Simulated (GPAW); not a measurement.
Runs of GPAW 26.7.0 on ZrSeS. The structure is trigonal, space group P3m1 (No. 156). The conventional cell has a = 3.750 Å, b = 3.750 Å, c = 6.235 Å, α = 90.00°, β = 90.00°, γ = 120.00°. Zr (site symmetry 3m) has 3 S at 2.57 Å and 3 Se at 2.70 Å as nearest neighbours. Se (site symmetry 3m) has 3 Zr at 2.70 Å as nearest neighbours. S (site symmetry 3m) has 3 Zr at 2.57 Å as nearest neighbours. The cell comes from a database or a generator and needn't be the stable form of this composition.

| task | level | potentials or basis | cell | k mesh | band path | band points | gap on the mesh (eV) | pressure (GPa) | V0 of scaled cells (Å³/atom) | B0 (GPa) | largest force (eV/Å) |
| --- | --- | --- | --- | --- | --- | --- | --- | --- | --- | --- | --- |
| band structure | LDA | the program's PAW data sets (release 1.2.1) made for this functional, pw | as given | 7 × 7 × 4 | GMKGALHA,LM,KH | 100 | 0.63 | -4.7 | - | - | (b) |
| equation of state | LDA | the program's PAW data sets (release 1.2.1) made for this functional, pw | as given | 7 × 7 × 4 | - | - | - | - | 23.91 | (a) | - |
| equation of state | PBEsol | PAW data sets generated in the run's folder for this functional, pw | as given | 8 × 8 × 5 | - | - | - | - | 24.51 | (d) | - |
| band structure | PBEsol | PAW data sets generated in the run's folder for this functional, pw | as given | 7 × 7 × 4 | GMKGALHA,LM,KH | 100 | 0.66 | -2.6 | - | - | 0.20 |
| single point | PBEsol | PAW data sets generated in the run's folder for this functional, pw | atoms moved at random, drawn with an rms of 0.05 Å | 8 × 8 × 5 | - | - | 0.67 | -1.6 | - | - | 0.26 |
| single point | PBEsol | PAW data sets generated in the run's folder for this functional, pw | as given | 8 × 8 × 5 | - | - | (c) | -2.7 | - | - | 0.20 |

Alike in all rows: no spin polarisation; cutoff (eV) 600; smearing fermi-dirac 0.05 eV.

Fill in the values left out.

(a) 92; (b) 0.37; (c) 0.65; (d) 86.

Caveats: this functional lacks dispersion, which binds the layers, so the pressure and a relaxed spacing across them are unreliable (some runs); the cell was scaled at fixed shape and fractional positions, which overstates the stiffness of a crystal with free parameters, most of all of layers and chains (some runs); an odd mesh through Γ misses points on the zone boundary, where band edges often lie (some runs).

A k mesh can miss the band edges, and the runs leave out spin-orbit coupling on Se, Zr.

Wall time of the runs with 3 atoms in the input: PBEsol single point (2 runs), 44 s to 2.7 min each; PBEsol band structure, 1.8 min; LDA band structure, 2.2 min; LDA equation of state, 4 min; PBEsol equation of state, 4.7 min. They ran on one thread of Arm Neoverse V1 or Arm Neoverse V2. Each time covers all that its run computed. The hosts were shared with other jobs, which can slow a run.
